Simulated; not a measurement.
Debugging a scan of one input key of TlBr, space group Pm-3m (the Python package of the program (0.2.0)).

Contents of `tlbr.cif`:
```cif
data_TlBr
_cell_length_a 3.980000
_cell_length_b 3.980000
_cell_length_c 3.980000
_cell_angle_alpha 90.00000
_cell_angle_beta 90.00000
_cell_angle_gamma 90.00000
_symmetry_space_group_name_H-M 'P 1'
_symmetry_Int_Tables_number 1
loop_
_symmetry_equiv_pos_as_xyz
'x, y, z'
loop_
_atom_site_label
_atom_site_type_symbol
_atom_site_fract_x
_atom_site_fract_y
_atom_site_fract_z
Tl1 Tl    0.000000    0.000000    0.000000
Br2 Br    0.150754    0.000000    0.000000
```

Script `run_edit.py`:
```python
"""Editing single keys of the input for TlBr."""

import dft as az
from ase.io import read

atoms = read("tlbr.cif")
tlbr = az.Crystal.from_ase(atoms)

base = (
    tlbr.calculation()
    .functional("pbe")
    .pseudopotentials("paw")
    .basis(550)
    .kpoints(4)
    .occupations("fixed")
    .scf(max_iterations=90)
    .band_table()
)
typed = base.input()
rows = []
for value in [0.1, 0.3, 0.6]:
    edited = typed.set(az.key.scf.mixing.beta, value)
    data = az.Session.from_dict(edited).plan().execute().report
    rows.append((value, data["free_energy_ev"], data["n_iterations"], len(data["eigenvalues_ev"][0]) if "eigenvalues_ev" in data else 0))
for row in rows:
    print("; ".join(f"{name} = {round(v, 4) if isinstance(v, float) else v}" for name, v in zip(["beta", "F eV", "iterations", "bands listed"], row)))
```

```console
$ python run_edit.py
RunWarning: iter 4: σ=0 fill of 10 bands saw a band overlap (occupied 1.6170 eV > unoccupied 1.5814 eV) — on an unconverged iterate often a transient of an unconverged empty band; one that stands at the close is told there (band_overlap_at_count); if the run [...]
RunWarning: a fill by count may have filled part of one level: at k-index 17 the highest filled band, 8.585030 eV, and the lowest empty band, 8.585030 eV, stand 5.489e-11 eV apart, within the solve's uncertainty, 3.162e-4 eV. If they are one level, whatever [...]
RunWarning: the bands overlap at the fill by count (10 filled at each k-point of a channel): the highest filled level, 9.508065 eV at k-index 4, stands 0.9230 eV over the lowest empty one, 8.585030 eV at k-index 17, so that a fill of the lowest levels lies [...]
beta = 0.1; F eV = -13560.0208; iterations = 18; bands listed = 14
beta = 0.3; F eV = -13560.0208; iterations = 14; bands listed = 14
beta = 0.6; F eV = -13560.0208; iterations = 17; bands listed = 14
```
(Warnings from the package without file and line, shortened, repeats left out.)

No error stopped it. What is wrong with the input all the same?

The fault: two atoms almost overlap. The correction:

```diff
--- tlbr.cif
+++ tlbr.cif
@@ -20 +20 @@
-Br2 Br    0.150754    0.000000    0.000000
+Br2 Br    0.500000    0.500000    0.500000
```

With that change:

Output of `python run_edit.py`:
```text
beta = 0.1; F eV = -14228.9838; iterations = 7; bands listed = 14
beta = 0.3; F eV = -14228.9838; iterations = 8; bands listed = 14
beta = 0.6; F eV = -14228.9838; iterations = 7; bands listed = 14
```

Caveats:
- Absolute energies stand on the zero of these potentials, so only differences at equal settings mean something. A total without «per atom» is that of the whole cell that was run.
- Spin-orbit coupling, which matters for elements this heavy, is left out.
- The structure is a deposited one; some such entries were measured under pressure or heat, so a shift against it needn't be the functional's error alone.
- Finished in 3.5 s on 1 thread of AMD EPYC 7R43 64-Core Processor (Zen 3), on a shared host, peak memory 0.43 GiB.
